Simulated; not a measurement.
The system is Ta2Se.

```
CELL_PARAMETERS angstrom
3.37500 0.00000 0.00000
0.00000 3.37500 0.00000
0.00000 0.00000 9.83200
ATOMIC_POSITIONS crystal
Ta 0.00000 0.50000 0.92240
Ta 0.50000 0.00000 0.07760
Ta 0.00000 0.50000 0.24470
Ta 0.50000 0.00000 0.75530
Se 0.00000 0.50000 0.63350
Se 0.50000 0.00000 0.36650
```

Base run:

| Item | Value |
| --- | --- |
| Program | unnamed code |
| Functional | PBEsol |
| Potentials or basis | built-in PAW |
| Cutoff | 420 eV |
| Density cutoff | 1680 eV |
| k mesh | 8 × 8 × 3 |
| Occupations | fermi-dirac, width 0.05 eV |
| Spin | no spin polarisation |
| Hubbard terms | Ta d U = 1 eV |

Its results: band gap on the k mesh none (metal or under the smearing width); pressure -2.2 GPa; largest force 0.133 eV/Å.

Task: After a change of settings the same cell gave: band gap on the k mesh none (metal or under the smearing width); pressure -0.7 GPa; largest force 0.105 eV/Å. Which change was it?
A. hubbard terms from Ta d U = 1 eV to Ta d U = 3 eV
B. functional from PBEsol to r2SCAN; cutoff from 420 eV to 500 eV; density cutoff from 1680 eV to 2000 eV; hubbard terms from Ta d U = 1 eV to none; hubbard projectors from ortho-atomic (the default) to none
C. spin from no spin polarisation to spin-orbit coupling, no magnetisation; hubbard terms from Ta d U = 1 eV to none; hubbard projectors from ortho-atomic (the default) to none; potential files from those of the base run to others of the same set
D. hubbard terms from Ta d U = 1 eV to Ta d U = 6 eV

Result: A.

Caveats: U without spin polarisation on a metal has little footing; the PAW data sets come from PBE, with cores solved anew for the run's functional, which leaves a small shift of forces and pressure.

Not every run made on this cell is shown here.

Cost: 12 timed runs behind this (inputs of 6 atoms) took 26 s to 4.8 min of wall time each (median 47 s), on 2 threads of Intel Xeon at 2.5 GHz (Skylake/Cascade Lake). Among them: PBEsol band structure, 42 s; PBEsol+U band structure (7 runs), 45 to 57 s each; r2SCAN band structure, 48 s; PBEsol band structure with spin-orbit coupling, 4.8 min. This isn't a like-for-like benchmark. The hosts were shared, and the program was a development build.
